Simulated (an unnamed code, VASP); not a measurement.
CuO (Tenorite): VASP beside the unnamed code

```
Cu O
1.0
     2.32891   -1.70190    0.00000
     2.32891    1.70190    0.00000
    -0.85478    0.00000    5.02548
Cu O
2 2
Direct
  0.49680 0.00320 0.50000
  0.00320 0.49680 0.00000
  0.40560 0.57140 0.75370
  0.57140 0.40560 0.25370
```

Alike in both runs: task single point; functional r2SCAN; k mesh 10 × 10 × 5; occupations fermi-dirac, width 0.05 eV; no spin polarisation.

|  | VASP | unnamed code |
| --- | --- | --- |
| version | VASP 6.6.1 | unnamed code |
| potentials or method | VASP PAW PBE potentials, release 64 (Cu, O) | unnamed-code PAW |
| plane-wave cutoff (eV) | 520 | 500 |
| valence electrons in the cell | 34 | 50 |

```csv
,VASP,unnamed code,unnamed code less VASP
gap on the k mesh at the Fermi level (eV),none,none,-
pressure (GPa),3.5,2.5,-1.05
largest component of the traceless stress (GPa),1.85,1.72,-0.137
rms of the force components (eV/Å),0.462,0.449,-0.0130
```

Atom by atom the forces differ by 0.025 eV/Å (rms over components). A gap of «none» marks a metal or a gap that the smearing closes. The functional is the same, so the differences come from potentials, cutoffs and numerics. The two sets of potentials don't hold the same shells in valence.

Caveats: the run has no spin polarisation; semilocal functionals often make such compounds metallic where correlation or magnetic order opens a gap, which also shifts bond lengths; the PAW data sets were made with another functional, which shifts forces and pressure a little (VASP); the PAW data sets come from PBE, with cores solved anew for the run's functional, which leaves a small shift of forces and pressure (unnamed code).

Time and hardware:

- unnamed code: 34 s of wall time on 2 threads of an Intel Xeon at 2.5 GHz (Skylake/Cascade Lake), started by `dft run input.yaml --threads 2 --pin off --max-ram 5632MiB --backend cpu --events-out ev --progress --plain --runs-dir out`.

Each run was timed once on a shared host, so it is rough. A time includes anything else that the run computed. The unnamed code was a development build.
